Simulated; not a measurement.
A plane-wave DFT run (scalar-relativistic PAW potentials unless the input names others): input and command.

```yaml
crystal:
  lattice:
    - [3.892353778, 0.0, 0.0]
    - [0.0, 3.892353778, 0.0]
    - [0.0, 0.0, 3.892353778]
  atoms:
    - { symbol: Al, position: [0.0, 0.5, 0.5128456977] }
    - { symbol: Al, position: [0.5, 0.0, 0.5] }
    - { symbol: Al, position: [0.5, 0.5, 0.0] }
    - { symbol: Cu, position: [0.0, 0.0, 0.0] }
basis:
  ecutwfc: 420
kpoints:
  mp_grid: { grid: [12, 12, 12] }
hamiltonian:
  xc: pbesol
scf:
  occupations: { method: gaussian, width: 0.15 }
  max_iter: 50
output:
  forces: true
  eigenvalues: true
  stress: true
total_charge: 10
```

```bash
dft run input.yaml --threads 1 --pin off --max-ram 2560MiB --backend cpu --events-out ev --progress --plain --runs-dir out
```

Abridged log:
```
Basis set: ecut = 420 eV, 1189 PW (Γ), exchange–correlation on 54×54×54 points (8 copies of the dense FFT grid, shifted against one another)
Bands: 13, of which v1, the nominal top of the filled ones, is band 9 counted from 1 (8 counted from 0)
Symmetry: 4 space group operations
k-points: 343 of 1728 (time reversal used)
SCF iter   1: F=—  HF=-8775.343017 eV  |F-HF|=—  |Δ(HF+E_count)|=         —  Δρ=1.33e0  dr2=7.16e2  ethr=1.77e-3  ⟨swp⟩=8.7  Hψ=40523  notcnv=0
SCF iter   2: F=—  HF=-8289.112770 eV  |F-HF|=—  |Δ(HF+E_count)|=    4.86e2  Δρ=4.22e-1  dr2=1.05e2  ethr=1.77e-3  ⟨swp⟩=8.8  Hψ=30258  notcnv=0  defer=36
SCF iter   3: F=—  HF=-8263.491726 eV  |F-HF|=—  |Δ(HF+E_count)|=    2.56e1  Δρ=1.12e0  dr2=6.23e2  ethr=1.77e-3  ⟨swp⟩=9.2  Hψ=35148  notcnv=0  defer=64  recentre
SCF iter   4: F=—  HF=-8315.930024 eV  |F-HF|=—  |Δ(HF+E_count)|=    5.24e1  Δρ=5.61e-1  dr2=1.42e2  ethr=1.77e-3  ⟨swp⟩=9.2  Hψ=29457  notcnv=0  defer=17
SCF iter   5: F=—  HF=-8253.967346 eV  |F-HF|=—  |Δ(HF+E_count)|=    6.20e1  Δρ=7.95e-1  dr2=2.77e2  ethr=1.77e-3  ⟨swp⟩=10.1  Hψ=30337  notcnv=0  defer=65
SCF iter   6: F=—  HF=-8252.823376 eV  |F-HF|=—  |Δ(HF+E_count)|=    1.14e0  Δρ=3.35e-1  dr2=5.18e1  ethr=1.77e-3  ⟨swp⟩=7.5  Hψ=19457  notcnv=0  defer=27
SCF iter   7: F=—  HF=-8245.808842 eV  |F-HF|=—  |Δ(HF+E_count)|=    7.01e0  Δρ=2.69e-1  dr2=3.50e1  ethr=1.77e-3  ⟨swp⟩=5.3  Hψ=13535  notcnv=0  defer=36
SCF iter   8: F=—  HF=-8241.006051 eV  |F-HF|=—  |Δ(HF+E_count)|=    4.80e0  Δρ=2.08e-1  dr2=2.09e1  ethr=1.77e-3  ⟨swp⟩=5.6  Hψ=13457  notcnv=0  defer=24
   ...
SCF iter  10: F=—  HF=-8238.930720 eV  |F-HF|=—  |Δ(HF+E_count)|=   2.25e-2  Δρ=3.01e-2  dr2=4.92e-1  ethr=1.77e-3  ⟨swp⟩=3.0  Hψ=9643  notcnv=0  defer=1
SCF iter  11: F=—  HF=-8238.908256 eV  |F-HF|=—  |Δ(HF+E_count)|=   2.25e-2  Δρ=1.93e-2  dr2=1.89e-1  ethr=1.77e-3  ⟨swp⟩=1.1  Hψ=4715  notcnv=0
SCF iter  12: F=—  HF=-8238.896736 eV  |F-HF|=—  |Δ(HF+E_count)|=   1.15e-2  Δρ=5.57e-3  dr2=1.16e-2  ethr=1.05e-3  ⟨swp⟩=1.3  Hψ=4586  notcnv=0
SCF iter  13: F=—  HF=-8238.895315 eV  |F-HF|=—  |Δ(HF+E_count)|=   1.42e-3  Δρ=1.78e-3  dr2=5.88e-4  ethr=6.46e-5  ⟨swp⟩=1.2  Hψ=5686  notcnv=0
SCF iter  14: F=—  HF=-8238.895202 eV  |F-HF|=—  |Δ(HF+E_count)|=   1.13e-4  Δρ=7.41e-4  dr2=2.45e-4  ethr=3.27e-6  ⟨swp⟩=2.3  Hψ=6302  notcnv=0
SCF iter  15: F=—  HF=-8238.895179 eV  |F-HF|=—  |Δ(HF+E_count)|=   2.21e-5  Δρ=4.27e-4  dr2=9.74e-5  ethr=1.36e-6  ⟨swp⟩=1.1  Hψ=4523  notcnv=0
SCF iter  16: F=—  HF=-8238.895175 eV  |F-HF|=—  |Δ(HF+E_count)|=   4.01e-6  Δρ=8.09e-5  dr2=2.91e-6  ethr=5.41e-7  ⟨swp⟩=1.2  Hψ=4578  notcnv=0
SCF iter  17: F=-8238.895175 eV  HF=-8238.895175 eV  |F-HF|=5.77e-8  |Δ(HF+E_count)|=   1.52e-7  Δρ=1.39e-5  dr2=9.16e-8  ethr=5.56e-10  ⟨swp⟩=7.0  Hψ=32584  notcnv=0
SCF 1 converged in 17 iterations: F = -8238.895175 eV  dr2 = 9.16e-8
SCF converged after 17 iterations
Free energy (F): -8238.895175 eV
Harris-Foulkes:  -8238.895175 eV  (|F-HF|=5.77e-8)
Internal energy: -8238.762620 eV  (E = F + TS)
E sigma→0 (E₀):  -8238.828897 eV
Entropy (-TS):   -0.132556 eV (-33.139 meV/atom)
Fermi energy:    5.123041 eV
--- Forces (eV/Å), atoms counted from 1 ---
  atom   1  Al     0.00000000     0.00000000    -0.61359505
  atom   2  Al     0.00000000     0.00000000    -0.06625899
  atom   3  Al     0.00000000     0.00000000     0.45248550
  atom   4  Cu     0.00000000     0.00000000     0.22714027
--- Stress (GPa, compression-positive) ---
      175.861350       0.000000       0.000000
        0.000000     175.808601       0.000000
        0.000000       0.000000     175.823178
  P = ⅓ Tr σ = 175.8310 GPa (1758.310 kbar)
```

Question: What is wrong with this input?

Answer: The fault is a net charge on a solid that should be neutral, 10 electrons a cell too few, offset by a uniform background, so that energy and pressure hang on that convention (total_charge: not typed → 10, the first being the value of the sound run). Setting it back cures it. The run converged all the same, with a total energy on another zero, pressure 175.83 GPa (with the neutralising background of the charged cell), largest force 0.614 eV/Å, no gap on the mesh, so convergence alone doesn't show that an input is right. A reference run from the same start on usual settings converged with pressure 0.04 GPa, largest force 0.237 eV/Å, no gap on the mesh.

Time: 28 s on 1 thread of AMD EPYC 9R45 96-Core Processor (Zen 5), on a shared host, peak memory 0.64 GiB.